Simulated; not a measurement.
**TiC (Fm-3m), a film clamped to a substrate**

Theory: DFT PBE, scalar-relativistic, plane waves, PAW. Settings: plane waves to 420 eV, k-mesh 24×24×24 (Γ-centred), Gaussian smearing 0.15 eV. No spin polarisation. Energies are free energies at this smearing, counted from the undisturbed cell; pressure is positive in compression.

The starting cell (relaxed at this level):

```
Ti C
1.0
     0.00000    2.16646    2.16646
     2.16646    0.00000    2.16646
     2.16646    2.16646    0.00000
Ti C
1 1
Direct
  0.00000 0.00000 0.00000
  0.50000 0.50000 0.50000
```

The cell (2 atoms, V0 = 20.34 Å³) is strained by p along both x and y and by q along z, fractional coordinates fixed. τp = (1/V0) ∂E/∂p = (σxx + σyy)(1 + p)(1 + q) and τq = (1/V0) ∂E/∂q = σzz(1 + p)², with tension positive.

```csv
p,q,ΔE (meV/atom),τp (GPa),τq (GPa)
0.000,0.000,0.00,-0.02,-0.01
-0.025,0.000,27.25,-35.79,-6.13
0.025,0.000,22.98,27.80,5.95
0.000,-0.025,11.12,-6.18,-14.68
0.000,0.025,9.18,5.90,11.05
```

Q: Get the second derivatives of the energy density.

A: Central differences give A = ∂τp/∂p = 1272 GPa (C11 + C22 + 2 C12), C = ∂τq/∂q = 515 GPa (C33) and the cross term B = ∂τq/∂p = 241 GPa (C13 + C23); ∂τp/∂q = 242 GPa must equal B, and any difference shows higher-order terms. The ions are clamped. In a cubic crystal C11 = C = 515, C12 = B/2 = 121 GPa and A should be 2(C11 + C12) = 1270 GPa; the bulk modulus is (C11 + 2 C12)/3 = 252 GPa.

Q: A film of this crystal grows with z along the normal on a substrate that imposes p. How does its thickness respond, and what does the misfit cost?

A: Count p and q from the stress-free cell. A free surface needs τq = 0, so q = −(B/C) p = -0.47 p. The energy density left is (A − B²/C) p²/2 = M p², with the biaxial modulus M = 579 GPa; a misfit of 1 % costs 3.68 meV/atom, against 4.04 meV/atom if the thickness were held.

At p = -0.050 the energies along q are 208.6 (q = -0.050), 149.9 (q = -0.025), 118.7 (q = 0.000), 109.0 (q = 0.025), 115.7 (q = 0.050) meV/atom.

Q: Does the linear rule hold at this misfit?

A: A parabola through the lowest point and its neighbours has its minimum at q = 0.027, 108.9 meV/atom. With the stress left in the starting cell, τp0 and τq0, linear elasticity gives q = −(τq0 + Bp)/C = 0.023 and E = V0(τp0 p + τq0 q + Ap²/2 + Bpq + Cq²/2)/N = 92.0 meV/atom. The energies differ by more than a tenth, so the quadratic law fails here: the gap holds the anharmonic part, with some error from the wide steps. Cubic terms also shift the vertex of so wide a parabola.

In a metal these slopes depend on the k mesh and the smearing.

TiC resists strain along the cube axes strongly but couples those axes only weakly: C11 is 515 GPa against 121 GPa for C12. This fits its bonding, in which Ti 3d and C 2p states form directional σ bonds along the Ti–C–Ti chains. Axial strain loads these bonds directly, while the transverse response is much softer. The film therefore recovers little of its in-plane area change through its thickness, and free relaxation lowers the misfit cost only from 4.04 to 3.68 meV/atom.

Clamping the ions does not stiffen these constants, since both sites remain inversion centres under the strains applied and no internal displacement is allowed by symmetry.

Compression costs more than equal extension in both strain directions, as expected when short-range repulsion rises steeply while the bonds soften on stretching. The harmonic estimate is accordingly too low at the large compressive misfit, and for tension of the same size it would probably be too high. A critical film thickness does not follow, as that also requires the energy of misfit dislocations.

Time and hardware: 25 of the runs behind this (PBE single point; inputs of 2 atoms) took 1.6 to 6.6 s of wall time each (median 4.7 s), on 1 to 2 threads of Intel Xeon 6975P-C (Granite Rapids) or Intel Xeon Platinum 8488C (Sapphire Rapids). Launch command of the longest: `dft run input.yaml --threads 2 --pin off --max-ram 5120MiB --backend cpu --events-out ev --progress --plain --runs-dir out`. The hosts were shared, and the program was a development build.
